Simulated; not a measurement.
# Ca3AsBr3: the band gap up the ladder of functionals

The task here is to estimate one member of a computed series from the others.

Code: an electronic-structure code. PAW datasets, plane waves. Spin-unpolarised throughout; all numbers are computed.

### The structure to begin with

The cell was relaxed beforehand with r2SCAN.

Space group Pm-3m (No. 221), cubic; a = 5.922 Å in the conventional setting, 29.66 Å³ an atom. Near Ca stand 2 As at 2.96 Å and 4 Br at 2.96 Å; near As stand 6 Ca at 2.96 Å; near Br stand 4 Ca at 2.96 Å.

Coordinates:

```cif
data_structure
_symmetry_space_group_name_H-M 'P 1'
_symmetry_Int_Tables_number 1
_cell_length_a 5.9216
_cell_length_b 5.9216
_cell_length_c 5.9216
_cell_angle_alpha 90.000
_cell_angle_beta 90.000
_cell_angle_gamma 90.000
_cell_volume 207.64
loop_
_atom_site_label
_atom_site_type_symbol
_atom_site_fract_x
_atom_site_fract_y
_atom_site_fract_z
_atom_site_occupancy
Ca1 Ca 0.50000 0.00000 0.00000 1
Ca2 Ca 0.00000 0.50000 0.00000 1
Ca3 Ca 0.00000 0.00000 0.50000 1
As1 As 0.00000 0.00000 0.00000 1
Br1 Br 0.00000 0.50000 0.50000 1
Br2 Br 0.50000 0.00000 0.50000 1
Br3 Br 0.50000 0.50000 0.00000 1
```

The first run:

Input file input.yaml:

```yaml
crystal:
  lattice:
    - [5.9215859287, 0.0, 0.0]
    - [0.0, 5.9215859287, 0.0]
    - [0.0, 0.0, 5.9215859287]
  atoms:
    - { symbol: Ca, position: [0.5, 0.0, 0.0] }
    - { symbol: Ca, position: [0.0, 0.5, 0.0] }
    - { symbol: Ca, position: [0.0, 0.0, 0.5] }
    - { symbol: As, position: [0.0, 0.0, 0.0] }
    - { symbol: Br, position: [0.0, 0.5, 0.5] }
    - { symbol: Br, position: [0.5, 0.0, 0.5] }
    - { symbol: Br, position: [0.5, 0.5, 0.0] }
kpoints:
  mp_grid: { grid: [4, 4, 4] }
  band_path:
    path:
      - [[0.0, 0.0, 0.0], [-5.715556994112e-52, 0.5, -5.420647913024e-36], [0.5, 0.5, -1.084129582605e-35], [0.0, 0.0, 0.0], [0.5, 0.5, 0.5], [-5.715556994112e-52, 0.5, -5.420647913024e-36]]
      - [[0.5, 0.5, 0.5], [0.5, 0.5, -1.084129582605e-35]]
    npoints: 10
hamiltonian:
  xc: pbe
scf:
  occupations: { method: fermi_dirac, width: 0.02 }
  n_extra_bands: 5
output:
  forces: true
  stress: true
  eigenvalues: true
  write_density: true
  write_potential: true
  elf: true
  volumetric_format: npy
```

Started as:

```sh
$ dft run input.yaml --threads 4 --pin off --max-ram 5529MiB --backend cpu --events-out ev --progress --plain --runs-dir out
```

Among the steps run: PBE bands along the symmetry lines; r2SCAN at the same geometry; HSE06 at the same geometry; PBE+SOC at the same geometry; PBE0 at the same geometry.

One table of the session follows, with a row left open; its other results are not shown here.

```
  level  gap (eV)
    PBE      1.64
 r2SCAN      2.01
  HSE06         ?
PBE+SOC      1.56
   PBE0      3.20
```

**Question.** Estimate the row for HSE06.

As computed: gap (eV): 2.53. In the column «gap (eV)» it lies between r2SCAN (2.01) and PBE0 (3.20).

PBE+SOC gives the least gap, 1.56 eV, and PBE0 the largest, 3.20 eV. PBE reaches 65 % of the HSE06 value, and r2SCAN 79 %. PBE0 lies 0.67 eV above HSE06, which differs from it by screening the long-range exchange.

To keep in mind: Warnings in the runs' records: stress exchange threshold loose, stress scf threshold loose.

Time and hardware: 5 timed runs behind this (inputs of 7 atoms) took 2.5 to 55 s of wall time each (median 8.1 s), on 4 threads of Intel Xeon 6975P-C (Granite Rapids). For example: PBE band structure, 2.5 s; r2SCAN single point, 2.6 s; HSE06 single point, 53 s; PBE0 single point, 55 s. The times give a sense of scale, and aren't a controlled comparison. The hosts were shared, and the program was a development build.
